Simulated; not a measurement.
A 4-atom cell of InGaP2 (R3m) from a materials database, relaxed with r2SCAN, was run in a plane-wave code under altered settings. All numbers are computed, without spin polarisation but where a row says otherwise.

```
In Ga P
1.0
     2.00742    1.15899    6.58486
    -2.00742    1.15899    6.58486
     0.00000   -2.31797    6.58486
In Ga P
1 1 2
Cartesian
  0.0000 0.0000 9.8888
  0.0000 0.0000 0.0044
  0.0000 0.0000 2.3572
  0.0000 0.0000 12.4429
```

The base run's other keys:
```yaml
kpoints:
  mp_grid: { grid: [4, 4, 4] }
hamiltonian:
  xc: hse06
scf:
  occupations: { method: fixed }
  n_extra_bands: 5
```

It takes 17 iterations with 1781 plane waves at 420 eV and 13 k points, and leaves a mean stress of +0.23 GPa. The gap over this mesh is 1.518 eV. It ran on 4 threads of Arm Neoverse N1, with other jobs on the host.

Outcomes, with energy and stress as changes against the base:

| setting | outcome | ΔF (meV/atom) | Δ mean stress (GPa) | gap on the mesh (eV) | iterations | wall time |
| --- | --- | --- | --- | --- | --- | --- |
| hamiltonian.xc: pbe0 | converged | – | -0.2 | 2.169 | 16 | 49 s |
| PBE hybrid, exx coeff 0.2, omega 0.3 1/Å | converged | – | +0.6 | 1.204 | 16 | 48 s |
| hamiltonian.xc: lc_wpbe | converged | – | -4.3 | 6.109 | 22 | 68 s |
| basis.ecutwfc: 300 | converged, warned | +63 | 0.0 | 1.531 | 17 | 28 s |

A dash marks a value that wasn't obtained or can't be compared. Stress is positive in compression. The base took 51 s.

- hamiltonian.xc: pbe0. The mean stress moves by -0.2 GPa and the gap on the mesh by +0.650 eV (to 2.169). It's another functional on the same cell, so totals aren't comparable.
- PBE hybrid, exx coeff 0.2, omega 0.3 1/Å. That is 20 % exact exchange, screened with ω = 0.3 1/Å, against HSE06's 25 % screened at 0.208 1/Å. The mean stress moves by +0.6 GPa and the gap on the mesh by -0.315 eV (to 1.204). Totals of different functionals aren't comparable.
- hamiltonian.xc: lc_wpbe. The mean stress moves by -4.3 GPa and the gap on the mesh by +4.591 eV (to 6.109). It's another functional on the same cell, so totals aren't comparable.
- basis.ecutwfc: 300. 1081 plane waves in place of 1781. The free energy moves by +63 meV an atom, the mean stress by 0.0 GPa and the gap on the mesh by +0.013 eV (to 1.531). The basis is too small: these are errors of the cutoff. Warned: cutoff below recommended.

No spin-orbit coupling is included; it can move band edges with weight on the heavy atoms by tenths of an eV.

The stress of a hybrid is loosely converged in these runs.
